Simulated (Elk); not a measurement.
# Band table of a virtual crystal with nuclear charges 24.95, 23.00

```
cell (Å)
  2.9000 0.0000 0.0000
  0.0000 2.9000 0.0000
  0.0000 0.0000 2.9000
atom  nuclear charge  fractional position
  1  24.95  0.0000 0.0000 0.0000
  2  23.00  0.5000 0.5000 0.5000
```

The cell is entry 1522977 of the Crystallography Open Database, unrelaxed.

Computed with Elk 11.2.3 (with local patches); functional PBEsol, scalar-relativistic. Settings: a Γ-centred 11×11×11 k mesh, Fermi–Dirac smearing of 0.054 eV, R·Kmax = 7.5, lmax = 8, sphere radii Z=24.95 2.25, V 2.25 bohr, spin-polarised from start moments Mn1 up, V2 up. Methods: all-electron APW+lo with Dirac cores.

This run: nuclear charge of Mn moved to 24.95.

Fractional nuclear charges stand for the mean of neighbouring elements (virtual-crystal approximation).

Antiferromagnetic order, which Cr and Mn prefer near zero pressure, wasn't tried. The start moments died away, and the runs ended non-magnetic. Elk's basis wasn't converged run by run.

Path points, in fractions of the reciprocal vectors: Γ (0.000, 0.000, 0.000), X (0.000, 0.500, 0.000), M (0.500, 0.500, 0.000), R (0.500, 0.500, 0.500). The distance column jumps between branches of the path. Levels in eV from the Fermi level; bands 9 to 20, counted from the lowest band of the run. The gap is zero.

```
# k(1/Å) point b9 b10 b11 b12 b13 b14 b15 b16 b17 b18 b19 b20
0.000 Γ -7.59 -3.91 -3.91 -0.73 -0.73 -0.73 1.27 1.27 2.73 2.73 2.73 10.28
0.217 - -7.38 -3.81 -3.80 -0.74 -0.74 -0.67 1.13 1.33 2.46 2.46 2.65 9.28
0.433 - -6.77 -3.52 -3.49 -0.75 -0.75 -0.48 0.72 1.48 1.80 1.80 2.43 7.28
0.650 - -5.84 -3.23 -2.99 -0.74 -0.74 -0.20 0.10 1.09 1.09 1.64 2.10 5.31
0.867 - -4.75 -3.22 -2.35 -0.65 -0.65 -0.64 0.10 0.51 0.51 1.74 1.77 3.88
1.083 X -3.80 -3.72 -1.81 -1.21 -0.58 -0.58 0.25 0.26 0.26 1.57 1.78 3.36
1.300 - -3.75 -3.64 -1.86 -1.41 -0.81 -0.51 -0.18 0.39 1.07 1.80 1.87 3.38
1.517 - -3.76 -3.58 -1.70 -1.32 -1.28 -1.18 0.44 0.62 1.82 2.04 2.23 3.36
1.733 - -3.95 -3.70 -1.73 -1.70 -1.04 -0.62 0.80 1.01 2.10 2.45 2.64 3.23
1.950 - -4.16 -3.86 -2.04 -2.03 -0.05 0.41 0.91 1.39 1.78 2.83 2.86 2.91
2.167 M -4.24 -3.93 -2.15 -2.15 0.88 0.98 1.11 1.11 1.55 2.42 3.01 3.01
2.422 - -4.18 -3.81 -2.06 -1.93 -0.26 0.24 1.02 1.38 1.49 2.71 2.99 3.27
2.677 - -4.42 -3.42 -1.82 -1.49 -1.30 -0.80 0.66 1.14 1.46 1.96 2.94 4.88
2.933 - -5.34 -3.18 -2.52 -1.47 -1.07 -0.42 0.67 0.97 1.16 1.39 2.86 6.60
3.188 - -6.48 -3.42 -3.29 -1.10 -0.88 -0.14 0.97 1.25 1.32 1.42 2.79 8.27
3.443 - -7.30 -3.77 -3.75 -0.84 -0.75 -0.56 1.16 1.28 2.25 2.34 2.75 9.66
3.699 Γ -7.59 -3.91 -3.91 -0.73 -0.73 -0.73 1.27 1.27 2.73 2.73 2.73 10.28
3.967 - -7.27 -3.74 -3.74 -0.82 -0.82 -0.50 1.22 1.22 2.05 2.60 2.60 10.06
4.235 - -6.37 -3.28 -3.28 -1.10 -1.10 -0.14 0.89 1.16 1.16 2.25 2.25 9.53
4.503 - -5.06 -2.66 -2.66 -1.55 -1.55 -1.22 1.22 1.22 1.62 1.87 1.87 8.97
4.771 - -3.62 -2.24 -2.11 -2.11 -1.94 -1.94 1.24 1.24 1.76 1.76 3.14 8.57
5.039 - -2.67 -2.40 -2.19 -2.19 -1.82 -1.82 1.07 1.07 2.05 2.05 5.02 8.53
5.307 - -2.49 -2.21 -2.21 -1.89 -1.86 -1.86 0.96 0.96 2.37 2.37 7.34 9.00
5.575 R -2.06 -2.06 -2.06 -2.05 -2.05 -2.05 0.93 0.93 2.49 2.49 9.77 9.77
5.830 - -2.42 -2.37 -2.10 -2.08 -1.79 -1.73 0.94 0.96 2.32 2.43 7.90 7.91
6.086 - -2.81 -2.66 -2.17 -2.10 -1.64 -1.48 1.01 1.01 1.90 2.33 6.06 6.08
6.341 - -3.18 -2.95 -2.19 -2.06 -1.50 -1.32 0.94 1.14 1.29 2.30 4.43 4.67
6.596 - -3.49 -3.29 -2.08 -1.88 -1.19 -1.11 0.58 0.70 1.27 2.25 3.01 3.73
6.852 - -3.72 -3.60 -1.91 -1.53 -0.78 -0.60 -0.13 0.40 1.11 1.86 1.99 3.40
7.107 X -3.80 -3.72 -1.81 -1.21 -0.58 -0.58 0.25 0.26 0.26 1.57 1.78 3.36
8.639 R -2.06 -2.06 -2.06 -2.05 -2.05 -2.05 0.93 0.93 2.49 2.49 9.77 9.77
8.910 - -2.46 -2.34 -2.27 -2.27 -1.56 -1.56 0.92 0.97 2.27 2.48 7.87 7.87
9.181 - -3.29 -3.02 -2.28 -2.28 -0.74 -0.74 0.90 1.01 1.90 2.45 5.84 5.84
9.452 - -3.98 -3.67 -2.19 -2.19 0.32 0.32 0.89 0.99 1.64 2.43 4.04 4.04
9.722 M -4.24 -3.93 -2.15 -2.15 0.88 0.98 1.11 1.11 1.55 2.42 3.01 3.01
```

The Elk run behind this (2 atoms in its input) needed 6.1 min of wall time on one thread of Arm Neoverse N1. The command was `OMP_NUM_THREADS=1 elk`. The host was shared with other jobs, which can slow a run.
